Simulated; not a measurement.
## Is this CoF2 result the lowest state?

System: CoF2, a measured crystal structure (space group P4_2/mnm); the cell holds 6 atoms. Source: COD entry 2103614, which need not be the ambient phase.

Computed with an electronic-structure code, DFT, PBE+U, PAW, plane waves, scalar-relativistic.

```yaml
crystal:
  lattice:
    - [4.6956, 0.0, 0.0]
    - [0.0, 4.6956, 0.0]
    - [0.0, 0.0, 3.1793]
  atoms:
    - { symbol: Co, position: [0.0, 0.0, 0.0], spin: 3.0 }
    - { symbol: Co, position: [0.5, 0.5, 0.5], spin: -3.0 }
    - { symbol: F, position: [0.30341, 0.30341, 0.0] }
    - { symbol: F, position: [0.19659, 0.80341, 0.5] }
    - { symbol: F, position: [0.69659, 0.69659, 0.0] }
    - { symbol: F, position: [0.80341, 0.19659, 0.5] }
  symmetry: { detect: false, time_reversal: true }
magnetization:
  spin_polarized: true
hamiltonian:
  xc: pbe
  pseudopotentials: { kind: paw }
  hubbard:
    sites:
      - { site: 0, l: d, u_eff: 3.32, starting_ns: [{ spin: up, occupation_matrix: s0up }, { spin: down, occupation_matrix: s0down }] }
      - { site: 1, l: d, u_eff: 3.32, starting_ns: [{ spin: up, occupation_matrix: s1up }, { spin: down, occupation_matrix: s1down }] }
    occupation_matrices:
      s0up:
        matrix:
          - [0.999999, 0.0, 0.0, 0.0, 0.0]
          - [0.0, 0.999999, 0.0, 0.0, 0.0]
          - [0.0, 0.0, 0.999999, 0.0, 0.0]
          - [0.0, 0.0, 0.0, 0.999999, 0.0]
          - [0.0, 0.0, 0.0, 0.0, 0.999999]
      s0down:
        matrix:
          - [0.281451, -0.173194, -0.394523, -0.119974, 0.046868]
          - [-0.173194, 0.106579, 0.242776, 0.073828, -0.028841]
          - [-0.394523, 0.242776, 0.553025, 0.168174, -0.065697]
          - [-0.119974, 0.073828, 0.168174, 0.051143, -0.019978]
          - [0.046868, -0.028841, -0.065697, -0.019978, 0.007806]
      s1down:
        matrix:
          - [0.999999, 0.0, 0.0, 0.0, 0.0]
          - [0.0, 0.999999, 0.0, 0.0, 0.0]
          - [0.0, 0.0, 0.999999, 0.0, 0.0]
          - [0.0, 0.0, 0.0, 0.999999, 0.0]
          - [0.0, 0.0, 0.0, 0.0, 0.999999]
      s1up:
        matrix:
          - [0.042884, -0.114347, 0.137844, -0.02615, 0.091015]
          - [-0.114347, 0.620998, -0.081686, -0.271618, -0.376609]
          - [0.137844, -0.081686, 0.701641, -0.392776, 0.171444]
          - [-0.02615, -0.271618, -0.392776, 0.38457, 0.089117]
          - [0.091015, -0.376609, 0.171444, 0.089117, 0.249908]
basis:
  ecutwfc: 420
kpoints:
  mp_grid: { grid: [5, 5, 7] }
scf:
  occupations: { method: fermi_dirac, width: 0.1 }
  lower_state_search: "off"
  max_iter: 200
output:
  forces: true
  stress: true
```

Time: 5.6 min on 2 threads of AMD EPYC 7R43 64-Core Processor, on a shared host, peak memory 1.6 GiB.

The end of the output:

```
SCF converged after 52 iterations
Stability not told: the SCF's own minimisation came to no verdict on its close; the lowest value that the minimisation read is 9.3e-3 (residual 7.1e-4): no lower mode is shown, and none is ruled out
Magnetization: 0.0000 μB (31.0000 up, 31.0000 down)
Absolute magnetization: 5.7765 μB (∫|ρ↑−ρ↓|, with the PAW one-centre terms)
Spin contamination: 2.9783 ħ² per cell (⟨S²⟩ above its minimum at these occupations)
Per-site moments (μB) at R_I (Å): [(2.5904, 0.8311), (-2.5904, 0.8311), (-0.0222, 0.8311), (0.0222, 0.8311), (-0.0222, 0.8311), (0.0222, 0.8311)]
Free energy (F): -13484.083643 eV
Harris-Foulkes:  -13484.083643 eV  (|F-HF|=6.75e-9)
Internal energy: -13484.083643 eV  (E = F + TS)
E sigma→0 (E₀):  -13484.083643 eV
Entropy (-TS):   -0.000000 eV (-0.000 meV/atom)
Fermi energy:    7.598181 eV
--- Specified on-site occupations, and those of the state reported ---
  electrons in the specified blocks: 13.0000 specified, 14.4247 found
  site 0 (l=d) ↓: largest change of an orbital's occupation 0.9969; electrons 1.0000 specified, 2.2251 found; spectral distance 1.0069
  site 1 (l=d) ↑: largest change of an orbital's occupation 0.9830; electrons 2.0000 specified, 2.2251 found; spectral distance 0.1436
  site 0 (l=d) ↑: largest change of an orbital's occupation 0.0050; electrons 5.0000 specified, 4.9873 found; spectral distance 0.0065
  site 1 (l=d) ↓: largest change of an orbital's occupation 0.0050; electrons 5.0000 specified, 4.9873 found; spectral distance 0.0065
--- Forces (eV/Å), atoms counted from 1 ---
  atom   1  Co    -0.00000007    -0.00000003     0.00000000
  atom   2  Co     0.00000001    -0.00000000    -0.00000004
  atom   3  F     -0.00176917    -0.00161381     0.00000308
  atom   4  F      0.00168763    -0.00169866    -0.00000392
  atom   5  F      0.00176919     0.00161376    -0.00000310
  atom   6  F     -0.00168763     0.00169866     0.00000392
--- Stress (GPa, compression-positive) ---
        5.152678       0.000122       0.000055
        0.000016       5.149975       0.000061
        0.000044       0.000034       5.747452
  P = ⅓ Tr σ = 5.3500 GPa (53.500 kbar)
```

A static U favours moments and orbital order; the result depends on U and need not be the measured state.

Site moments are taken inside atomic spheres and don't add up to the total.

Eigenvalues of the Hubbard occupation matrices: Co1 up 0.99 1.00 1.00 1.00 1.00, down 0.03 0.09 0.10 1.00 1.00; Co2 up 0.03 0.09 0.10 1.00 1.00, down 0.99 1.00 1.00 1.00 1.00.

Problem. Would you trust this as the ground state? If a lower solution is known, describe it.

Solution. No lower state turned up: it is the lowest of 6 states reached by 16 converged runs, and the next lies 6.8 meV/atom higher (ferromagnetic, site moments Co1 2.61, Co2 2.61, F3 0.09, F4 0.09, F5 0.09, F6 0.09 μB, total 6.00 μB per cell, a gap of 3.29 eV on the k-mesh). The typed fillings weren't kept. That doesn't prove a ground state. Orders that need a larger cell or non-collinear spins weren't tried.
